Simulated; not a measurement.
# TiPd (Pm-3m): a series of runs

Aim: see how the results for TiPd move with the level of theory and the settings. Levels: PBE, RPBE. Tasks: band structure.

Everything below comes from runs of the program. Logs are shortened: lines on timing, memory, paths and dates and some standing lists are left out, and cuts for length are marked.

## (1) The crystal as given

The structure is cubic, space group Pm-3m (No. 221). Conventional cell: a = 3.180 Å, b = 3.180 Å, c = 3.180 Å, α = 90.00°, β = 90.00°, γ = 90.00°. Pd (site symmetry m-3m) has 8 Ti at 2.75 Å as nearest neighbours. Ti (site symmetry m-3m) is surrounded by 8 Pd at 2.75 Å.

## (2) Band structure, PBE

input.yaml

```yaml
crystal:
  lattice:
    - [3.18, 0.0, 0.0]
    - [0.0, 3.18, 0.0]
    - [0.0, 0.0, 3.18]
  atoms:
    - { symbol: Pd, position: [0.0, 0.0, 0.0] }
    - { symbol: Ti, position: [0.5, 0.5, 0.5] }
kpoints:
  mp_grid: { grid: [8, 8, 8] }
  band_path:
    path:
      - [0.0, 0.0, 0.0]
      - [0.0, 0.5, 0.0]
      - [0.5, 0.5, 0.0]
      - [0.0, 0.0, 0.0]
      - [0.5, 0.5, 0.5]
      - [0.0, 0.5, 0.0]
    npoints: 10
scf:
  occupations: { method: fermi_dirac, width: 0.05 }
hamiltonian:
  xc: pbe
  pseudopotentials: { kind: all_electron, lapw: { basis_error: 0.001 } }
output:
  forces: true
  stress: true
  eigenvalues: true
```

Potentials or basis: all-electron LAPW, scalar-relativistic.

Run with:

```
> dft run input.yaml --threads 1 --pin off --max-ram 3072MiB --backend cpu --events-out ev --progress --plain --runs-dir out
```

The program printed:

```text
Warning: RAYON_NUM_THREADS=1 ignored (pool sized by the plan → 1); use --threads N
LAPW: plane waves up to 8.154 Å⁻¹, error target 1.0e-3 eV per atom; small_component_spin mean_spin; Ti in spheres of 1.346 Å, 12 of its electrons in bands, Dirac shells []; Pd in spheres of 1.408 Å, 28 of its electrons in bands, Dirac shells [] (how accurate: hamiltonian.pseudopotentials.lapw.basis_error, Limitations)
Engine: dft, x86_64-unknown-linux-gnu
Pseudopotentials: kind: all_electron
Pseudopotential: Pd, LAPW, valence charge 28, lapw/all_electron/scalar/gaussian/Pd, Koelling and Harmon's equation, gaussian nucleus
Pseudopotential: Ti, LAPW, valence charge 12, lapw/all_electron/scalar/gaussian/Ti, Koelling and Harmon's equation, gaussian nucleus
Functional definition: PBE
  parameter kappa = 0.804
  parameter beta = 0.06672455060314922
  exchange = pbe_x(kappa = kappa, mu = beta*pi^2/3)
  correlation = pbe_c(beta = beta)
Crystal: 2 atoms, lattice volume = 32.157 Å³
Basis set: ecut = 253.33288163696764 eV, 305 PW (Γ), exchange–correlation at level 2
Bands: 24, of which v1, the nominal top of the filled ones, is band 20 counted from 1 (19 counted from 0)
Symmetry: 48 space group operations
Space group: Pm-3m (ITA 221), of the structure as read, at distance tolerance 3.2e-5 Å
k-points: 35 of 512
Non-local potential: Pd, projectors of the file, none
Non-local potential: Ti, projectors of the file, none
Initial density: superposition of atomic densities (chi_scale 0.1, normalization cell, long waves kept (reshape's long-wave potential 0.00 eV rms))
Initial wavefunctions: plane waves of lowest kinetic energy (no species holds an atomic orbital)
Functional: x = pbe(κ = 0.804, μ = 0.2195149727645171), c = pbe(β = 0.06672455060314922)
iter 1 solved again at ethr=4.65e-2 eV; its pass at ethr=1.00e-1 eV (dr2=1.86e1 eV) is discarded
SCF iter   1: F=—  HF=-160545.689763 eV  |F-HF|=—  |Δ(HF+E_count)|=         —  Δρ=1.79e-1  dr2=1.86e1  ethr=4.65e-2  ⟨swp⟩=2.0  Hψ=5474  notcnv=0
preconditioner: auto → Kerker (q_TF=auto, 2.829 Å⁻¹)  [metal: Δε(μ)=0.035 eV  Ē_g=3.758 eV  σ=0.050 eV  W_gap=0.17  n_scr=18 (ndim 8)  ℏωp=24.5 eV  f_vac=0.000  D(μ)=5.95/eV (n_scr^D=92)]
SCF iter   2: F=—  HF=-160563.152031 eV  |F-HF|=—  |Δ(HF+E_count)|=    1.75e1  Δρ=1.52e-1  dr2=1.34e1  ethr=4.65e-2  ⟨swp⟩=3.0  Hψ=2569  notcnv=0
preconditioner: auto → Resta (q_TF=auto, 2.829 Å⁻¹)  ε∞=3.7  [insulator: Δε(μ)=0.268 eV  Ē_g=17.935 eV  σ=0.050 eV  W_gap=0.87  n_scr=18 (ndim 8)  ℏωp=29.3 eV  f_vac=0.000  D(μ)=0.35/eV (n_scr^D=0)  ε∞_Penn≈3.7]
SCF iter   3: F=—  HF=-160545.704148 eV  |F-HF|=—  |Δ(HF+E_count)|=    1.74e1  Δρ=9.65e-2  dr2=5.52e0  ethr=3.34e-2  ⟨swp⟩=2.1  Hψ=2491  notcnv=0
iter 4 solved again at ethr=1.90e-4 eV; its pass at ethr=1.38e-2 eV (dr2=7.61e-2 eV) is discarded
SCF iter   4: F=—  HF=-160541.113047 eV  |F-HF|=—  |Δ(HF+E_count)|=    4.59e0  Δρ=1.19e-2  dr2=7.62e-2  ethr=1.90e-4  ⟨swp⟩=2.1  Hψ=4360  notcnv=0
SCF iter   5: F=—  HF=-160540.951552 eV  |F-HF|=—  |Δ(HF+E_count)|=   1.61e-1  Δρ=4.93e-3  dr2=8.48e-3  ethr=1.90e-4  ⟨swp⟩=2.8  Hψ=2708  notcnv=0
SCF iter   6: F=—  HF=-160540.948605 eV  |F-HF|=—  |Δ(HF+E_count)|=   2.95e-3  Δρ=1.52e-3  dr2=1.26e-3  ethr=2.12e-5  ⟨swp⟩=2.0  Hψ=2555  notcnv=0
SCF iter   7: F=—  HF=-160540.948326 eV  |F-HF|=—  |Δ(HF+E_count)|=   2.79e-4  Δρ=1.13e-3  dr2=7.34e-4  ethr=3.15e-6  ⟨swp⟩=2.0  Hψ=2553  notcnv=0
SCF iter   8: F=—  HF=-160540.948132 eV  |F-HF|=—  |Δ(HF+E_count)|=   1.95e-4  Δρ=4.69e-5  dr2=8.09e-7  ethr=1.83e-6  ⟨swp⟩=2.0  Hψ=2553  notcnv=0
SCF iter   9: F=—  HF=-160540.948139 eV  |F-HF|=—  |Δ(HF+E_count)|=   6.94e-6  Δρ=1.89e-4  dr2=2.25e-5  ethr=2.02e-9  ⟨swp⟩=3.1  Hψ=2767  notcnv=0
SCF iter  10: F=—  HF=-160540.948133 eV  |F-HF|=—  |Δ(HF+E_count)|=   5.50e-6  Δρ=9.69e-5  dr2=5.93e-6  ethr=2.02e-9  ⟨swp⟩=2.3  Hψ=2564  notcnv=0
SCF iter  11: F=-160540.948131 eV  HF=-160540.948131 eV  |F-HF|=4.35e-8  |Δ(HF+E_count)|=   1.95e-6  Δρ=5.38e-6  dr2=1.85e-8  ethr=2.02e-9  ⟨swp⟩=2.3  Hψ=2562  notcnv=0
SCF 1 converged in 11 iterations: F = -160540.948131 eV  dr2 = 1.85e-8
NSCF: frozen V_eff on 51 k-points
SCF converged after 11 iterations
Free energy (F): -160540.948131 eV
Harris-Foulkes:  -160540.948131 eV  (|F-HF|=4.35e-8)
Internal energy: -160540.918768 eV  (E = F + TS)
E sigma→0 (E₀):  -160540.933450 eV
Entropy (-TS):   -0.029363 eV (-14.682 meV/atom)
Fermi energy:    17.912870 eV
--- Per-component energies (eV) ---
  E_band       = -3374.554857
  E_kinetic    = 166754.999700
  E_xc         = -5070.209700
  E_electrostatic = -322225.708768  (all electrons and nuclei)
  E_smearing   = -0.029363  (= −TS)
  E_closure    = 0.000000  (closes the sum)
  E_atoms      = -160529.583135  (free atoms, spherical and without spin; not in F)
  Σ components = -160540.948131   (vs F -160540.948131, Δ=0.00e0)
  Basis errors (estimates in eV, not in F): energy 2.2e-4 per atom: plane waves 1.7e-4 (8.7e-5 summed), levels above the bands 2.6e-22, relativity 3.8e-8, radial functions 4.6e-5, core shells 2.0e-7; eigenvalues (radial functions only) 1.9e-6; not estimated: angular momenta, meshes, grids; target (lapw.basis_error) 1.0e-3; muffin-tin radii Ti 1.346 Å, Pd 1.408 Å
--- Forces (eV/Å), atoms counted from 1 ---
  atom   1  Pd    -0.00000000     0.00000000     0.00000000
  atom   2  Ti    -0.00000000     0.00000000     0.00000000
  max |Σ_I F_I| component: 3.42e-30 eV/Å
--- Stress (GPa, compression-positive) ---
       -0.489335       0.000000       0.000000
        0.000000      -0.489335       0.000000
        0.000000       0.000000      -0.489335
  P = ⅓ Tr σ = -0.4893 GPa (-4.893 kbar)
--- Band table (eV; the first three rows and the last of 35) ---
  k-point 0: bands = ["-307.4634", "-307.4634", "-307.4634", "-307.4526", "-307.4526", "-67.1548", "-39.5902", "-32.8517", "-32.8517", "-32.8517", "-15.7501", "-15.7501", "-15.7501", "10.6580", "12.8555", "12.8555", "14.9410", "14.9410", "14.9410", "18.3838", "18.3838", "20.0365", "20.0365", "20.0365"]
  k-point 1: bands = ["-307.4634", "-307.4634", "-307.4634", "-307.4526", "-307.4526", "-67.1545", "-39.5886", "-32.8573", "-32.8511", "-32.8511", "-15.7737", "-15.7490", "-15.7490", "10.9373", "12.9583", "13.0149", "14.8938", "14.8938", "14.9921", "18.2210", "18.4386", "19.6907", "19.6907", "19.9545"]
  k-point 2: bands = ["-307.4634", "-307.4634", "-307.4634", "-307.4526", "-307.4526", "-67.1536", "-39.5847", "-32.8710", "-32.8496", "-32.8496", "-15.8305", "-15.7463", "-15.7463", "11.7077", "13.2347", "13.4369", "14.7839", "14.7839", "15.1223", "17.7997", "18.4725", "19.0254", "19.0254", "19.7503"]
  k-point 34: bands = ["-307.4634", "-307.4634", "-307.4634", "-307.4526", "-307.4526", "-67.1479", "-39.5501", "-32.8865", "-32.8865", "-32.8865", "-15.8761", "-15.8761", "-15.8761", "13.5972", "13.5972", "13.5972", "16.0569", "16.0569", "16.2731", "16.2731", "16.2731", "20.2412", "20.2412", "24.7302"]
```

Run time: 27 s. Hardware: 1 thread of Intel Xeon at 2.50GHz (Skylake/Cascade Lake), shared host; peak memory 0.34 GiB.

Results:

| Quantity | Value |
| --- | --- |
| Free energy | -160540.9481 eV |
| Pressure | -0.5 GPa |
| Band gap along the path | none (metal or under the smearing width) |

Levels at the corners of the path, in eV from the Fermi level:
| point | band 17 | band 18 | band 19 | band 20 | band 21 | band 22 | band 23 | band 24 |
| --- | --- | --- | --- | --- | --- | --- | --- | --- |
| Γ | -2.97 | -2.97 | -2.97 | 0.47 | 0.47 | 2.12 | 2.12 | 2.12 |
| X | -3.27 | -3.27 | -2.59 | -0.82 | -0.53 | 0.39 | 0.39 | 1.53 |
| M | -3.90 | -1.90 | -0.70 | 0.51 | 0.51 | 0.89 | 2.16 | 2.16 |
| Γ | -2.97 | -2.97 | -2.97 | 0.47 | 0.47 | 2.12 | 2.12 | 2.12 |
| R | -1.86 | -1.86 | -1.64 | -1.64 | -1.64 | 2.33 | 2.33 | 6.82 |
| X | -3.27 | -3.27 | -2.59 | -0.82 | -0.53 | 0.39 | 0.39 | 1.53 |

## (3) Band structure, RPBE

Edit input.yaml of step 2 so:

```diff
@@ -18,3 +18,3 @@
       - [0.0, 0.5, 0.0]
-    npoints: 10
+    npoints: 6
 scf:
@@ -22,3 +22,3 @@
 hamiltonian:
-  xc: pbe
+  xc: rpbe
   pseudopotentials: { kind: all_electron, lapw: { basis_error: 0.001 } }
```

Potentials or basis: all-electron LAPW, scalar-relativistic.

Run with:

```
> dft run input.yaml --threads 1 --pin off --max-ram 3072MiB --backend cpu --events-out ev --progress --plain --runs-dir out
```

It took 25 s on 1 thread of Intel Xeon at 2.50GHz (Skylake/Cascade Lake), shared host; peak memory 0.34 GiB.

It converged, with:

| Property | Result |
| --- | --- |
| Free energy | -160553.0246 eV |
| Pressure | 3.2 GPa |
| Band gap along the path | none (metal or under the smearing width) |

Levels at the corners of the path, in eV from the Fermi level:
```tsv
point	band 18	band 19	band 20	band 21	band 22	band 23
Γ	-2.98	-2.98	0.47	0.47	2.12	2.12
X	-3.29	-2.60	-0.81	-0.53	0.39	0.39
M	-1.91	-0.69	0.50	0.50	0.89	2.15
Γ	-2.98	-2.98	0.47	0.47	2.12	2.12
R	-1.87	-1.64	-1.64	-1.64	2.33	2.33
X	-3.29	-2.60	-0.81	-0.53	0.39	0.39
```
